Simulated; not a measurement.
# Ta2O5 (I4/mmm): further runs

One crystal, Ta2O5, is run at these levels: PBEsol, BLYP, PBE; tasks: relaxation of cell and atoms, single point.

Everything below comes from runs of the program. Logs are shortened: lines on timing, memory, paths and dates and some standing lists are left out, and cuts for length are marked.

### Step 1. The structure

It takes space group I4/mmm (No. 139, tetragonal). The conventional cell has a = 5.303 Å, b = 5.303 Å, c = 9.587 Å, α = 90.00°, β = 90.00°, γ = 90.00°. Ta (site symmetry 4mm) has 5 O at 1.90 to 1.94 Å as nearest neighbours. Around O (site symmetry 2/m) lie 2 Ta at 1.94 Å. Around O (site symmetry 4/mmm) lie 2 Ta at 1.90 Å.

The cell comes from a database or a generator and needn't be the stable form of this composition.

### Step 2. Relaxation of cell and atoms, PBEsol

input.yaml

```yaml
crystal:
  lattice:
    - [-2.651726, 2.651726, 4.793525]
    - [2.651726, -2.651726, 4.793525]
    - [2.651726, 2.651726, -4.793525]
  atoms:
    - { symbol: Ta, position: [0.801911, 0.801911, 0.0] }
    - { symbol: Ta, position: [0.198089, 0.198089, 0.0] }
    - { symbol: O, position: [0.5, 0.5, 0.5] }
    - { symbol: O, position: [0.0, 0.0, 0.5] }
    - { symbol: O, position: [0.0, 0.5, 0.0] }
    - { symbol: O, position: [0.5, 0.0, 0.0] }
    - { symbol: O, position: [0.0, 0.0, 0.0] }
hamiltonian:
  xc: pbesol
  pseudopotentials: { kind: paw }
kpoints:
  mp_grid: { grid: [7, 7, 7] }
scf:
  occupations: { method: fermi_dirac, width: 0.05 }
output:
  forces: true
  stress: true
  eigenvalues: true
relax:
  f_tol: 0.01
  max_steps: 40
  cell: { stress_tol: 0.05 }
```

Potentials or basis: built-in PAW.

Command:

```bash
$ dft run input.yaml --threads 4 --pin off --max-ram 11264MiB --backend cpu --events-out ev --progress --plain --runs-dir out
```

Log:

```text
Warning: RAYON_NUM_THREADS=4 ignored (pool sized by the plan → 4); use --threads N
Engine: dft, aarch64-unknown-linux-gnu
Pseudopotentials: kind: paw
Pseudopotential: Ta, paw, valence charge 13, recommended cutoff 420 eV (normal), Ta.paw
Pseudopotential: O, paw, valence charge 6, recommended cutoff 420 eV (normal), O.paw
Functional definition: PBEsol
  exchange = pbesol_x
  correlation = pbesol_c
Crystal: 7 atoms, lattice volume = 134.826 Å³
Basis set: ecut = 420 eV, 2625 PW (Γ), exchange–correlation on 90×90×90 points (8 copies of the dense FFT grid, shifted against one another)
Bands: 35, of which v1, the nominal top of the filled ones, is band 28 counted from 1 (27 counted from 0)
Symmetry: 16 space group operations
Space group: I4/mmm (ITA 139), of the structure as read, at distance tolerance 5.1e-5 Å
k-points: 40 of 343
Non-local potential: Ta, projectors of the file, l = 0: 3, l = 1: 2, l = 2: 2, l = 3: 1
Non-local potential: O, projectors of the file, l = 0: 2, l = 1: 2, l = 2: 1
PAW form: soft (Blöchl's): semilocal exchange-correlation on the pseudo side does not see the compensation charge
PAW frozen core: Ta, regenerated for the run's functional, and the local potential with it (the file was generated under x = pbe(κ = 0.804, μ = 0.2195149727645171), c = pbe(β = 0.06672455060314922))
PAW frozen core: O, regenerated for the run's functional, and the local potential with it (the file was generated under x = pbe(κ = 0.804, μ = 0.2195149727645171), c = pbe(β = 0.06672455060314922))
PAW one-centre angular grid: Ta, 590 points (default); XC on 64 Gauss nodes
PAW one-centre angular grid: O, 110 points (default); XC on 64 Gauss nodes
Initial density: superposition of atomic densities (neutral atoms: chi_scale 0, normalization atom), corrected by the library's trained network
Initial wavefunctions: pseudopotential atomic-orbital guess
Functional: x = pbesol(κ = 0.804, μ = 0.12345679012345678), c = pbesol(β = 0.046)
SCF iter   1: F=—  HF=-22423.531334 eV  |F-HF|=—  |Δ(HF+E_count)|=         —  Δρ=1.49e-2  dr2=2.50e-1  ethr=1.77e-3  ⟨swp⟩=5.8  Hψ=5837  notcnv=0
preconditioner: auto → Resta (q_TF=auto, 2.357 Å⁻¹)  ε∞=4.4  [insulator: Δε(μ)=1.353 eV  Ē_g=10.932 eV  σ=0.050 eV  W_gap=1.00  n_scr=30 (ndim 8)  ℏωp=20.2 eV  f_vac=0.315  D(μ)=0.00/eV (n_scr^D=0)  ε∞_Penn≈4.4]
SCF iter   2: F=—  HF=-22423.487117 eV  |F-HF|=—  |Δ(HF+E_count)|=   4.42e-2  Δρ=5.37e-3  dr2=2.88e-2  ethr=4.47e-4  ⟨swp⟩=2.1  Hψ=2608  notcnv=0  defer=68
SCF iter   3: F=—  HF=-22423.481871 eV  |F-HF|=—  |Δ(HF+E_count)|=   5.25e-3  Δρ=1.61e-3  dr2=1.75e-3  ethr=5.15e-5  ⟨swp⟩=2.0  Hψ=2145  notcnv=0  defer=68
SCF iter   4: F=—  HF=-22423.484443 eV  |F-HF|=—  |Δ(HF+E_count)|=   2.57e-3  Δρ=3.08e-4  dr2=2.12e-4  ethr=3.12e-6  ⟨swp⟩=2.9  Hψ=2574  notcnv=0  defer=68
SCF iter   5: F=—  HF=-22423.484776 eV  |F-HF|=—  |Δ(HF+E_count)|=   3.33e-4  Δρ=3.46e-4  dr2=1.53e-4  ethr=3.78e-7  ⟨swp⟩=2.0  Hψ=2166  notcnv=0  defer=68
SCF iter   6: F=—  HF=-22423.484821 eV  |F-HF|=—  |Δ(HF+E_count)|=   4.52e-5  Δρ=1.08e-4  dr2=2.09e-5  ethr=2.73e-7  ⟨swp⟩=2.0  Hψ=2078  notcnv=0  defer=68
SCF iter   7: F=—  HF=-22423.485001 eV  |F-HF|=—  |Δ(HF+E_count)|=   1.80e-4  Δρ=2.84e-5  dr2=1.70e-6  ethr=3.73e-8  ⟨swp⟩=2.0  Hψ=1834  notcnv=0  defer=68
SCF iter   8: F=—  HF=-22423.485003 eV  |F-HF|=—  |Δ(HF+E_count)|=   1.69e-6  Δρ=8.31e-6  dr2=1.08e-7  ethr=3.04e-9  ⟨swp⟩=2.0  Hψ=1922  notcnv=0  defer=68
SCF iter   9: F=-22423.485003 eV  HF=-22423.485003 eV  |F-HF|=1.94e-9  |Δ(HF+E_count)|=   6.44e-8  Δρ=1.55e-6  dr2=4.75e-9  ethr=1.79e-10  ⟨swp⟩=9.2  Hψ=5423  notcnv=0
SCF 1 converged in 9 iterations: F = -22423.485003 eV  dr2 = 4.75e-9
relax step   1: F+E_penalty+E_count = -22423.48500318 eV  Δ(F+E_penalty+E_count) = +0.000e0 eV  max|allowed force component| = 1.173e-1 eV/Å  Δτ_max = 0.0000 Å  P = -4.133 GPa  Ω = 134.826 Å³  (9 SCF iters, dr2 threshold 1.00e-7 eV, accepted)
Crystal: 7 atoms, lattice volume = 131.232 Å³
Basis set: ecut = 420 eV, 2535 PW (Γ), exchange–correlation on 90×90×90 points (8 copies of the dense FFT grid, shifted against one another)
Initial density: handed on by an earlier stage of this run
Initial wavefunctions: those handed on with the density
[... 51 lines left out ...]
SCF iter   4: F=—  HF=-22423.535149 eV  |F-HF|=—  |Δ(HF+E_count)|=   1.31e-7  Δρ=6.74e-6  dr2=1.09e-7  ethr=2.08e-9  ⟨swp⟩=2.5  Hψ=2162  notcnv=0
SCF iter   5: F=-22423.535149 eV  HF=-22423.535149 eV  |F-HF|=4.50e-9  |Δ(HF+E_count)|=   7.37e-8  Δρ=3.16e-6  dr2=1.48e-8  ethr=1.15e-10  ⟨swp⟩=4.8  Hψ=4890  notcnv=0
SCF 6 converged in 5 iterations: F = -22423.535149 eV  dr2 = 1.48e-8
relax step   6: F+E_penalty+E_count = -22423.53514901 eV  Δ(F+E_penalty+E_count) = -3.218e-4 eV  max|allowed force component| = 3.089e-3 eV/Å  Δτ_max = 0.0005 Å  P = +0.001 GPa  Ω = 131.599 Å³  energy of the carried Pulay correction = +2.764e-4 eV  (5 SCF iters, dr2 threshold 6.46e-8 eV, accepted)
iter 1 solved again at ethr=3.49e-8 eV; its pass at ethr=3.10e-3 eV (dr2=1.95e-5 eV) is discarded
SCF iter   1: F=—  HF=-22423.534621 eV  |F-HF|=—  |Δ(HF+E_count)|=         —  Δρ=7.72e-6  dr2=2.53e-8  ethr=3.49e-8  ⟨swp⟩=3.7  Hψ=10000  notcnv=0
preconditioner: auto → Resta (q_TF=auto, 2.366 Å⁻¹)  ε∞=4.3  [insulator: Δε(μ)=1.638 eV  Ē_g=11.296 eV  σ=0.050 eV  W_gap=1.00  n_scr=30 (ndim 8)  ℏωp=20.5 eV  f_vac=0.311  D(μ)=0.00/eV (n_scr^D=0)  ε∞_Penn≈4.3]
SCF iter   2: F=—  HF=-22423.534803 eV  |F-HF|=—  |Δ(HF+E_count)|=   1.81e-4  Δρ=3.70e-6  dr2=7.46e-9  ethr=4.51e-11  ⟨swp⟩=2.6  Hψ=2576  notcnv=0
SCF iter   3: F=—  HF=-22423.534803 eV  |F-HF|=—  |Δ(HF+E_count)|=   6.58e-9  Δρ=1.89e-6  dr2=2.45e-9  ethr=1.33e-11  ⟨swp⟩=2.0  Hψ=2028  notcnv=0
SCF iter   4: F=—  HF=-22423.534803 eV  |F-HF|=—  |Δ(HF+E_count)|=   5.10e-9  Δρ=3.37e-7  dr2=3.20e-10  ethr=4.37e-12  ⟨swp⟩=2.0  Hψ=1925  notcnv=0
SCF iter   5: F=-22423.534803 eV  HF=-22423.534803 eV  |F-HF|=2.18e-11  |Δ(HF+E_count)|=  6.95e-10  Δρ=1.66e-7  dr2=3.84e-11  ethr=1.00e-12  ⟨swp⟩=3.5  Hψ=5366  notcnv=0
SCF 7 converged in 5 iterations: F = -22423.534803 eV  dr2 = 3.84e-11
relax step   7: F+E_penalty+E_count = -22423.53480283 eV  Δ(F+E_penalty+E_count) = +3.462e-4 eV  max|allowed force component| = 3.023e-3 eV/Å  Δτ_max = 0.0000 Å  P = -0.001 GPa  Ω = 131.599 Å³  stress off target by 4.47e-3 GPa  SCF on the basis re-selected at this cell (its energy is not comparable with the rows above)  (5 SCF iters)
basis re-selected at this cell: Δ(F+E_penalty+E_count) = +3.462e-4 eV, ΔP = -0.002 GPa vs the last step (what re-selecting the basis moved, of the pressure what is left beyond the Pulay correction that the steps carried, after the strain that the cell walked since its last selection, with what the two solves' SCF thresholds leave and, on support functions, any second-order correction that the steps lacked; it is no measure of the basis error at this ecutwfc). This SCF's stress stands 4.47e-3 GPa from its target on what of the cell is left free (relax.cell.stress_tol is 5.00e-2 GPa) and its largest allowed force component is 3.02e-3 eV/Å (relax.f_tol is 1.00e-2 eV/Å): within both
SCF converged after 5 iterations
Free energy (F): -22423.534803 eV
Harris-Foulkes:  -22423.534803 eV  (|F-HF|=2.18e-11)
Internal energy: -22423.534803 eV  (E = F + TS)
E sigma→0 (E₀):  -22423.534803 eV
Fermi energy:    5.164324 eV
--- Per-component energies (eV) ---
  E_band       = -735.293566
  E_kinetic    = 1596.754587
  E_local      = -5733.714834  (includes V_loc(G=0)·N_el)
  E_nonlocal   = 277.677577
  E_hartree    = 2200.976481
  E_xc         = -792.320625
  E_vxc        = -866.876314  (∫ρ·V_xc dr)
  E_paw        = -17308.707572  (= ΣΔE_a)
  E_vpaw       = -411.099781  (= ΣTr[D̂ρ^β])
  E_aug_tail   = 0.012522  (compensation charges beyond the density's cutoff)
  E_ewald      = -2664.816671
  E_core_change = 0.603732  (= ΣΔE_core)
  E_smearing   = -0.000000  (= −TS)
  E_closure    = -0.000000  (closes the sum)
  Σ components = -22423.534803   (vs F -22423.534803, Δ=0.00e0)
--- Forces (eV/Å), atoms counted from 1 ---
  atom   1  Ta     0.00000000    -0.00000000    -0.00302334
  atom   2  Ta     0.00000000    -0.00000000     0.00302334
  atom   3  O      0.00000000     0.00000000    -0.00000000
  atom   4  O      0.00000000     0.00000000    -0.00000000
  atom   5  O      0.00000000    -0.00000000    -0.00000000
  atom   6  O      0.00000000    -0.00000000    -0.00000000
  atom   7  O     -0.00000000     0.00000000    -0.00000000
  max |Σ_I F_I| component: 2.08e-17 eV/Å
--- Stress (GPa, compression-positive) ---
       -0.004089       0.000000       0.000000
        0.000000      -0.004089      -0.000000
       -0.000000      -0.000000       0.004475
  P = ⅓ Tr σ = -0.0012 GPa (-0.012 kbar)
--- Band table (eV; the first three rows and the last of 40) ---
  k-point 0: bands = ["-63.9437", "-63.9420", "-30.8256", "-30.7177", "-30.5998", "-30.5998", "-30.4858", "-30.4858", "-14.2906", "-13.6304", "-13.1487", "-12.1864", "-12.1864", "-2.0844", "-1.9517", "-1.8877", "-1.1540", "-0.9924", "-0.9924", "1.0531", "1.1068", "1.1068", "2.3071", "2.3071", "2.8335", "3.1366", "3.1366", "4.3131", "5.9513", "6.2792", "6.2792", "6.9484", "8.5699", "10.4746", "10.5398"]
  k-point 1: bands = ["-63.9436", "-63.9421", "-30.8254", "-30.7198", "-30.6011", "-30.5755", "-30.5091", "-30.4848", "-14.2504", "-13.5531", "-13.0535", "-12.4591", "-12.1959", "-2.0092", "-1.9407", "-1.3830", "-0.9938", "-0.9099", "-0.9024", "0.7256", "0.9961", "1.1007", "1.9344", "2.2952", "2.5389", "2.6619", "2.8976", "4.0859", "6.2971", "6.6355", "6.9144", "7.1627", "8.8564", "10.1192", "10.4374"]
  k-point 2: bands = ["-63.9433", "-63.9424", "-30.8242", "-30.7218", "-30.6040", "-30.5616", "-30.5231", "-30.4824", "-14.1956", "-13.4412", "-13.0071", "-12.7021", "-12.2168", "-2.0040", "-1.9182", "-1.0318", "-0.9914", "-0.2176", "-0.2073", "-0.1145", "1.0182", "1.0775", "1.6243", "1.9363", "2.1607", "2.2836", "2.5096", "3.3901", "6.3196", "7.6065", "7.8900", "8.1937", "9.0359", "9.4919", "9.9362"]
  k-point 39: bands = ["-63.9432", "-63.9425", "-30.8184", "-30.7264", "-30.5981", "-30.5978", "-30.4876", "-30.4873", "-14.1118", "-13.7485", "-13.1055", "-12.2826", "-12.2452", "-1.9496", "-1.8574", "-1.7604", "-1.0564", "-0.1501", "-0.1094", "-0.0863", "0.0271", "0.7521", "1.8670", "1.9172", "2.6817", "2.7126", "3.0596", "4.2084", "6.4309", "8.1732", "8.3086", "9.0140", "9.2822", "9.3974", "9.5699"]
--- Relaxed structure (5 steps of the walk, 5 accepted, 2 SCFs on fresh bases) ---
  F+E_penalty+E_count = -22423.53480283 eV   max|allowed force component| = 3.023e-3 eV/Å   (the final SCF, on the basis selected at the relaxed cell)
  cell:  # Å, volume = 131.5992 Å³
    - [-2.620386722548334, 2.620386722548334, 4.791400656998772]
    - [2.620386722548334, -2.620386722548334, 4.791400656998772]
    - [2.620386722548334, 2.620386722548334, -4.791400656998772]
  atoms:
    - { symbol: Ta, position: [0.8033593320973799, 0.8033593320973799, 6.790933290658537e-34] }
    - { symbol: Ta, position: [0.19664066790262003, 0.19664066790262003, 7.335475956778979e-34] }
    - { symbol: O, position: [0.5, 0.5, 0.5] }
    - { symbol: O, position: [0.0, 0.0, 0.5] }
    - { symbol: O, position: [0.0, 0.5, 0.0] }
    - { symbol: O, position: [0.5, 0.0, 0.0] }
    - { symbol: O, position: [-4.700838455733958e-34, 2.6210891387141296e-33, 2.5248914365279066e-33] }
```

Run time: 17 s. Hardware: 4 threads of Arm Neoverse V2, shared host; peak memory 0.56 GiB.

What came out:

```
Free energy                            : -22423.5348 eV
Relaxed volume                         : 18.80 Å³/atom
Relaxed cell                           : a = 6.057 Å, b = 6.057 Å, c = 6.057 Å, α = 128.73°, β = 128.73°, γ = 75.44°
Space group after relaxing (to 0.05 Å) : I4/mmm (No. 139)
Energy gained by relaxing              : 7.1 meV/atom
Ionic steps                            : 7
Pressure after relaxing                : 0.0 GPa
Largest force after relaxing           : 0.003 eV/Å
Band gap on the k mesh                 : 1.64 eV, direct
```

Forces in eV/Å, atoms in the order of the input:
```
Ta   0.000  0.000 -0.003
Ta   0.000  0.000  0.003
O    0.000  0.000  0.000
O    0.000  0.000  0.000
O    0.000  0.000  0.000
O    0.000  0.000  0.000
O    0.000  0.000  0.000
```

Step by step:
| step | energy change (eV) | largest force (eV/Å) | volume (Å³) |
| --- | --- | --- | --- |
| 1 | 0.0000 | 0.1173 | 134.83 |
| 2 | -0.0586 | 0.0528 | 131.23 |
| 3 | -0.0582 | 0.0231 | 131.66 |
| 4 | -0.0581 | 0.0057 | 131.69 |
| 5 | -0.0498 | 0.0059 | 131.69 |
| 6 | -0.0501 | 0.0031 | 131.60 |
| 7 | -0.0498 | 0.0030 | 131.60 |

Final structure:
```cif
data_structure
_symmetry_space_group_name_H-M 'P 1'
_symmetry_Int_Tables_number 1
_cell_length_a 6.0573
_cell_length_b 6.0573
_cell_length_c 6.0573
_cell_angle_alpha 128.734
_cell_angle_beta 128.734
_cell_angle_gamma 75.438
_cell_volume 131.60
loop_
_atom_site_label
_atom_site_type_symbol
_atom_site_fract_x
_atom_site_fract_y
_atom_site_fract_z
_atom_site_occupancy
Ta1 Ta 0.80336 0.80336 0.00000 1
Ta2 Ta 0.19664 0.19664 0.00000 1
O1 O 0.50000 0.50000 0.50000 1
O2 O 0.00000 0.00000 0.50000 1
O3 O 0.00000 0.50000 0.00000 1
O4 O 0.50000 0.00000 0.00000 1
O5 O 0.00000 0.00000 0.00000 1
```

Caveat: odd divisions of the mesh miss points on the zone boundary, where band edges often lie, so the gap on the mesh can be too wide; the plane-wave basis is chosen anew once the cell has moved, so the energies of steps on either side of that aren't comparable; the pressure holds a Pulay correction of +0.5 GPa for the finite cutoff; spin-orbit coupling is left out, which moves the levels of the heavy elements; the PAW data sets come from PBE, with cores solved anew for the run's functional, which leaves a small shift of forces and pressure. A k mesh can miss the band edges.

[end of part 1 of 2]
